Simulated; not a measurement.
# TaMo: strain energy, fitted

TaMo, Cmmm, a = 3.236 Å, b = 4.659 Å, c = 4.482 Å. The structure is a Materials Project entry; whether it is the stable form wasn't checked. The program: PBE, PAW, 420 eV, Γ-centred 14×10×10 mesh on 4 atoms, Gaussian smearing 0.10 eV; no spin polarisation. Series: uniaxial strain along c, with a, b and atoms relaxed; x is the strain in per cent. y is the free energy over the unstrained cell, V0 = 16.893 Å³/atom.

| x (%) | y (meV/atom) |
| --- | --- |
| -3.0 | ? |
| -2.0 | 4.70 |
| -1.0 | 1.05 |
| 0.0 | 0.00 |
| 1.0 | 1.32 |
| 2.0 | 4.77 |
| 3.0 | 10.05 |

Problem. Fit y = c2 x² + c3 x³ to the other rows, turn c2 into a modulus, and predict the missing energy.

Solution. Least squares on the rows shown. y = 1.161 x² − 0.01156 x³. In eV per unit strain² c2 is 11.61; this is Young's modulus along the axis (E = ½ Y V0 ε²): 2 × 11.61 × 160.2 / (16.893) = 220 GPa. With a term in x⁴ added, the coefficient of x² becomes 1.242, 7 % more, which shows how far this figure hangs on the form. At x = -3.0 the fit asked for gives 10.76 meV/atom. The run gave 11.04 meV/atom, so the fit is 0.28 meV/atom too low, within twice the rms miss on the fitted rows (0.14 meV/atom).

Spin–orbit coupling is left out, which can shift energies with elements as heavy as these.

Wall times with 4 atoms in the input, where recorded: PBE single point, 14 s; PBE cell relaxation (6 runs), 40 to 48 s each. They ran on one thread (processor not recorded). This isn't a like-for-like benchmark. The program was a development build.
